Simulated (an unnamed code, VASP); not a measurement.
Two plane-wave programs on CuAu3

The input INCAR:

```
PREC     = Accurate       # precision mode
ENCUT    = 520            # plane-wave cutoff, eV
EDIFF    = 1E-6           # SCF threshold, eV
ISMEAR   = 0              # smearing method
SIGMA    = 0.1            # smearing width, eV
LREAL    = False          # projectors in reciprocal space
LASPH    = True           # aspherical terms in the spheres
NELM     = 80             # most SCF steps
ALGO     = Normal         # electronic algorithm
ISIF     = 2              # what is computed and relaxed
LWAVE    = False          # write WAVECAR
LCHARG   = True           # write CHGCAR
GGA      = PE             # functional
LELF     = True           # ELF
LVHAR    = True         
NBANDS   = 30             # bands
```

KPOINTS

```
regular mesh
0
Gamma
  4 4 4
```

The input POSCAR:

```
CuAu3
1.0
    3.9800000000      0.0000000000      0.0000000000
    0.0000000000      3.9800000000      0.0000000000
    0.0000000000      0.0000000000      3.9800000000
Cu Au
1 3
Direct
    0.0000000000      0.0000000000      0.0000000000
    0.0000000000      0.5000000000      0.5000000000
    0.5000000000      0.0000000000      0.5000000000
    0.5000000000      0.5000000000      0.0000000000
```

Input for the unnamed code:

```yaml
crystal:
  lattice:
    - [3.98, 0.0, 0.0]
    - [0.0, 3.98, 0.0]
    - [0.0, 0.0, 3.98]
  atoms:
    - { symbol: Cu, position: [0.0, 0.0, 0.0] }
    - { symbol: Au, position: [0.0, 0.5, 0.5] }
    - { symbol: Au, position: [0.5, 0.0, 0.5] }
    - { symbol: Au, position: [0.5, 0.5, 0.0] }
basis:
  ecutwfc: 420
kpoints:
  mp_grid: { grid: [4, 4, 4] }
hamiltonian:
  xc: pbe
scf:
  occupations: { method: gaussian, width: 0.1 }
output:
  forces: true
  stress: true
  eigenvalues: true
```

Alike in both runs: task single point; functional PBE; k mesh 4 × 4 × 4; occupations gaussian, width 0.1 eV; no spin polarisation.

```csv
,VASP,unnamed code
version,VASP 6.6.1,unnamed code
potentials or method,"VASP PAW PBE potentials, release 64 (Cu, Au)","scalar-relativistic, plane waves, PAW"
plane-wave cutoff (eV),520,420
valence electrons in the cell,44,76
```

The unnamed code gave:

* gap on the k mesh at the Fermi level (eV): none
* pressure (GPa): 7.9

Task: What did VASP give for the same quantities?

Result: gap on the k mesh at the Fermi level (eV): none; pressure (GPa): 7.6.

A gap of «none» marks a metal or a gap that the smearing closes. The two sets of potentials don't hold the same shells in valence.

Caveats: the k mesh is coarse (spacing up to 0.39 Å⁻¹), so the values aren't converged. Spin-orbit coupling is left out, which matters for the levels of Au.

How long it took:

- unnamed code: 1.1 s of wall time on 2 threads of an Arm Neoverse V2, started by `dft run input.yaml --threads 2 --pin off --max-ram 5120MiB --backend cpu --events-out ev --progress --plain --runs-dir out`.

Each run was timed once on a shared host, so it is rough. A run may also have computed things that aren't shown. The unnamed code was a development build.
